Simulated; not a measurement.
Input file:

```yaml
crystal:
  lattice:
    - [10.7, 0.0, 0.0]
    - [0.0, 9.3, 0.0]
    - [0.0, 0.0, 1.9636107748]
  atoms:
    - { symbol: V, position: [0.4220926778, 0.5, 0.0], spin: 1.5 }
    - { symbol: "N", position: [0.5779073222, 0.5, 0.5], spin: 0.5 }
basis:
  ecutwfc: 420
kpoints:
  mp_grid: { grid: [1, 1, 32] }
hamiltonian:
  xc: pbe
scf:
  occupations: { method: gaussian, width: 0.05 }
output:
  forces: true
  stress: true
  eigenvalues: true
  populations: true
  write_density: true
  write_potential: true
  elf: true
  volumetric_format: npy
magnetization:
  spin_polarized: true
relax:
  adjacent_minimum: "off"
  f_tol: 0.01
  max_steps: 45
  cell: { fix: [a, b, alpha, beta, gamma], stress_tol: 0.03 }
```

Command:
```bash
dft run input.yaml --threads 2 --pin off --max-ram 5120MiB --backend cpu --events-out ev --progress --plain --runs-dir out
```

Level of theory: DFT PBE, scalar-relativistic, plane waves, PAW.

Abridged output (final results; tables in files aren't shown):

```
the starting moments were not kept: 1 of 2 ended reversed and 1 kept their direction, counting a site from 0.1 μB. The largest reversed, site 1 (counted from 0, in the order of the report's site_moments_mub), started with +0.5 μB and closes at -2.0e-1 μB in its sphere.
SCF 24 converged in 11 iterations: F = -3294.348287 eV  dr2 = 5.12e-13
WARN: The output density's exchange-correlation potential varies sharply where the density is thin. Do not read a vacuum level from v_tot or v_xc, or from such a field of the output density. On a cell that repeats whose density bears no net charge and no dipole along the vacuum's axis use v_es (v_loc + v_h of the components); under efield.dipole_correction with no amplitude use v_es + v_field, which holds any external_charges[].barrier, or the levels of the report's work_function block, which leave it out; under a non-zero efield.amplitude the vacuum is tilted and has no level; on a cell that repeats and bears such a dipole with no correction it is tilted too, and efield.dipole_correction wi ...
SCF converged after 11 iterations
Magnetization: 2.0000 μB (10.0000 up, 8.0000 down)
Absolute magnetization: 2.5011 μB (∫|ρ↑−ρ↓|, with the PAW one-centre terms)
Spin contamination: 0.0470 ħ² per cell (⟨S²⟩ above its minimum at these occupations)
Per-site moments (μB) at R_I (Å): [(1.13373833, 0.72252854), (-0.19801166, 0.72252854)]
Free energy (F): -3294.348287 eV
Harris-Foulkes:  -3294.348287 eV  (|F-HF|=1.82e-12)
Internal energy: -3294.346538 eV  (E = F + TS)
E sigma→0 (E₀):  -3294.347412 eV
Entropy (-TS):   -0.001749 eV (-0.875 meV/atom)
Fermi energy:    -3.186146 eV
--- Per-component energies (eV) ---
  E_band       = -459.337008
  E_kinetic    = 461.596610
  E_local      = -4808.644749  (includes V_loc(G=0)·N_el)
  E_nonlocal   = 3.603472
  E_hartree    = 2169.660714
  E_xc         = -186.484674
  E_vxc        = -236.071739  (∫ρ·V_xc dr)
  E_paw        = -1241.520128  (= ΣΔE_a)
  E_vpaw       = -219.142440  (= ΣTr[D̂ρ^β])
  E_aug_tail   = 0.000371  (compensation charges beyond the density's cutoff)
  E_ewald      = 307.441846
  E_smearing   = -0.001749  (= −TS)
--- Forces (eV/Å), atoms counted from 1 ---
  atom   1  V      0.00099394     0.00000000     0.00000000
  atom   2  N     -0.00099381     0.00000000     0.00000000
--- Stress (GPa, compression-positive) ---
       -0.020371       0.000000       0.000000
        0.000000      -0.002980       0.000000
        0.000000       0.000000       0.005694
  P = ⅓ Tr σ = -0.0059 GPa (-0.059 kbar)
--- Band table (eV; the first three rows and the last of 34) ---
  k-point 0 ↑: bands = ["-68.1446", "-42.0966", "-42.0716", "-41.9423", "-16.6377", "-6.9485", "-6.8878", "-5.6287", "-3.8407", "-3.3318", "-3.1590", "-2.7857", "0.5136", "0.8167"]
  k-point 1 ↑: bands = ["-68.1445", "-42.0965", "-42.0714", "-41.9440", "-16.6279", "-7.0434", "-6.7807", "-5.6381", "-3.8334", "-3.3803", "-3.1489", "-2.7166", "0.5227", "0.8251"]
  k-point 2 ↑: bands = ["-68.1442", "-42.0963", "-42.0711", "-41.9490", "-16.5990", "-7.1499", "-6.6376", "-5.6664", "-3.8123", "-3.4809", "-3.1185", "-2.5547", "0.5488", "0.8501"]
  k-point 16 ↓: bands = ["-66.5187", "-40.8616", "-40.4643", "-40.1568", "-15.8907", "-6.5333", "-6.3750", "-4.7317", "-1.9127", "-1.8022", "-1.2736", "-1.1673", "0.7537", "2.5444"]
--- Relaxed structure (21 steps of the walk, 19 accepted, 3 SCFs on fresh bases) ---
  F+E_penalty+E_count = -3294.34828706 eV   max|allowed force component| = 9.939e-4 eV/Å   (the final SCF, on the basis selected at the relaxed cell)
  cell:  # Å, volume = 312.5296 Å³
    - [10.7, 0.0, 0.0]
    - [0.0, 9.3, 0.0]
    - [0.0, 0.0, 3.14068488]
  atoms:
    - { symbol: V, position: [0.46374143, 0.5, 0.0] }
    - { symbol: N, position: [0.53625856, 0.5, 0.50000000] }
--- Löwdin populations: 2 sites ---
  site symbol q [e]    m [muB]
     0      V     12.1685     2.2142
     1      N      5.7063    -0.2869
  spilling = 0.006954 (of n_electrons = 18.000000)
```

The relaxation met its thresholds.

It took 2.5 min on 2 threads of Intel(R) Xeon(R) Platinum 8488C (Sapphire Rapids), on a shared host, peak memory 0.61 GiB.

The cell holds one magnetic atom, so it can only be ferromagnetic; an antiferromagnetic order may lie lower.